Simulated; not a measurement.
Here is a calculation.

input.yaml

```yaml
crystal:
  lattice:
    - [2.99455485, 0.0, 0.0]
    - [0.0, 2.99455485, 0.0]
    - [0.0, 0.0, 2.99455485]
  atoms:
    - { symbol: Ir, position: [0.5, 0.5, 0.5] }
    - { symbol: Al, position: [0.0, 0.0, 0.0] }
hamiltonian:
  xc: pbe
  pseudopotentials: { kind: paw }
kpoints:
  mp_grid: { grid: [9, 9, 9] }
scf:
  occupations: { method: fermi_dirac, width: 0.05 }
output:
  forces: true
  stress: true
  eigenvalues: true
  write_density: true
  write_potential: true
  elf: true
  volumetric_format: npy
relax:
  f_tol: 0.01
  max_steps: 40
  cell: { stress_tol: 0.05, p_target: 5.0 }
```

Potentials or basis: built-in PAW.

Launch:

```bash
$ dft run input.yaml --threads 2 --pin off --max-ram 5632MiB --backend cpu --events-out ev --progress --plain --runs-dir out
```

**Question.** Estimate the relaxed cell.

**Answer.** a = 2.994 Å, b = 2.994 Å, c = 2.994 Å, α = 90.00°, β = 90.00°, γ = 90.00°.

**Question.** Estimate the relaxed volume.

**Answer.** 13.42 Å³/atom.

**Question.** Predict the band gap on the k mesh.

**Answer.** None (metal or under the smearing width).

**Question.** Predict the space group after relaxing (to 0.05 Å).

**Answer.** Pm-3m (No. 221).

The path:
```tsv
step	energy change (eV)	largest force (eV/Å)	volume (Å³)
1	0.0000	0.0000	26.85
2	0.0005	0.0000	26.84
3	0.0003	0.0000	26.84
4	0.0003	0.0000	26.84
```

Caveat: the plane-wave basis is chosen anew once the cell has moved, so the energies of steps on either side of that aren't comparable. Spin-orbit coupling is left out, which matters for the levels of Ir.

The PBE cell relaxation behind this (2 atoms in its input) needed 2 s on 2 threads of Arm Neoverse V2, with a peak memory of 0.29 GiB. The host was shared, so the time is rough. The program was a development build.
